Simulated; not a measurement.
MnAu:

```
Au Mn
1.0
     3.20776    0.00000    0.00000
     0.00000    3.20776    0.00000
     0.00000    0.00000    3.20776
Au Mn
1 1
Direct
  0.00000 0.00000 0.00000
  0.50000 0.50000 0.50000
```

The cell comes from a database or a generator and needn't be the stable form of this composition.

| Property | Result |
| --- | --- |
| Program | unnamed code |
| Task | single point |
| Functional | PBE |
| Potentials or basis | all-electron LAPW, scalar-relativistic |
| Cutoff | 252 eV (chosen from the basis error) |
| Basis error allowed | 0.001 eV/atom |
| k mesh | 8 × 8 × 8 |
| Occupations | fermi-dirac, width 0.05 eV |
| Spin | collinear spin, ferromagnetic start |
| Starting moments | [0.0, 4.0] μB |

On this cell: pressure 0.6 GPa; largest force zero by symmetry; net moment 4.06 μB per cell; site moments Au +0.06; Mn +3.96 μB; band gap on the k mesh none (metal or under the smearing width).

The same run follows on a disturbed copy (atoms moved at random, drawn with an rms of 0.05 Å):

```
Au Mn
1.0
     3.20776    0.00000    0.00000
     0.00000    3.20776    0.00000
     0.00000    0.00000    3.20776
Au Mn
1 1
Cartesian
  -0.0021 -0.0116 -0.0691
  1.6053 1.6502 1.5995
```

What changes?

The energy (extrapolated to zero smearing) moves by +8.0 meV/atom; pressure 0.9 GPa; largest force 0.371 eV/Å; net moment 4.06 μB per cell; site moments Au +0.07; Mn +3.93 μB; band gap on the k mesh none (metal or under the smearing width).

Forces in eV/Å, atoms in the order of the input:
```
Au   0.015  0.248  0.276
Mn  -0.015 -0.248 -0.276
```

Stress tensor (GPa, compression positive):
```
1.06 0.02 0.02
0.02 0.90 0.31
0.02 0.31 0.86
```

Cost: of two timed runs behind this (PBE single point; inputs of 2 atoms), the shorter needed 38 s of wall time and the longer 5.5 min, on 2 threads of Intel Xeon at 2.5 GHz (Skylake/Cascade Lake). Launch command: `dft run input.yaml --threads 2 --pin off --max-ram 6144MiB --backend cpu --events-out ev --progress --plain --runs-dir out`. The hosts were shared with other jobs. The program was a development build.
